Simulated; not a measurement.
## Ge under compression and expansion

```cif
data_structure
_symmetry_space_group_name_H-M 'Fd-3m:1'
_symmetry_Int_Tables_number 227
_cell_length_a 5.6749
_cell_length_b 5.6749
_cell_length_c 5.6749
_cell_angle_alpha 90.000
_cell_angle_beta 90.000
_cell_angle_gamma 90.000
_cell_volume 182.75
loop_
_atom_site_label
_atom_site_type_symbol
_atom_site_symmetry_multiplicity
_atom_site_Wyckoff_symbol
_atom_site_fract_x
_atom_site_fract_y
_atom_site_fract_z
_atom_site_occupancy
Ge1 Ge 8 b 0.00000 0.00000 0.50000 1
```

The runs use the primitive cell with vectors (0.000, 2.837, 2.837), (2.837, 0.000, 2.837), (2.837, 2.837, 0.000) Å, to which the k mesh refers.

The cell is the one relaxed in the Materials Project (mp-32), not relaxed further here; entries there can be hypothetical.

All numbers are computed: DFT, r2SCAN, all-electron LAPW, scalar-relativistic; DFT, r2SCAN, PAW with the program's default frozen-core files, scalar-relativistic.

For LAPW: a Γ-centred 11×11×11 k mesh, Fermi–Dirac smearing of 0.05 eV, basis error target 1 meV/atom, no spin polarisation. PAW takes a cutoff of 500 eV at this cell (files made with PBE, cores remade for this functional). The runs share mesh, smearing and spin set-up. Plane-wave (PAW) pressures include the program's estimate of the Pulay term.

The cell above is scaled evenly, with fractional coordinates and shape held.

Estimate the equilibrium volume and bulk modulus that full-potential LAPW gives for this fixed shape.

V0 = 22.86 Å³/atom, B0 = 71 GPa, B0′ = 4.9, from a third-order Birch–Murnaghan fit to these pressures:
```csv
V/V(cell),V (Å³/atom),"P, LAPW (GPa)","P, PAW (GPa)","free energy over the lowest listed, PAW (meV/atom)"
0.9405,21.485,5.15,5.06,20.2
0.9800,22.387,1.58,1.51,2.1
1.0000,22.844,0.06,0.00,0.0
1.0200,23.301,-1.29,-1.33,1.9
1.0600,24.215,-3.54,-3.56,16.1
```

PAW's V0 lies -0.08 % from the all-electron value and its B0 -0.4 %. Symmetry fixes shape and coordinates here, so this is the relaxed modulus.

Cost: 10 timed runs behind this (inputs of 2 atoms) took 6.9 to 36 s of wall time each (median 19 s), on one thread (processor not recorded). The program was a development build.
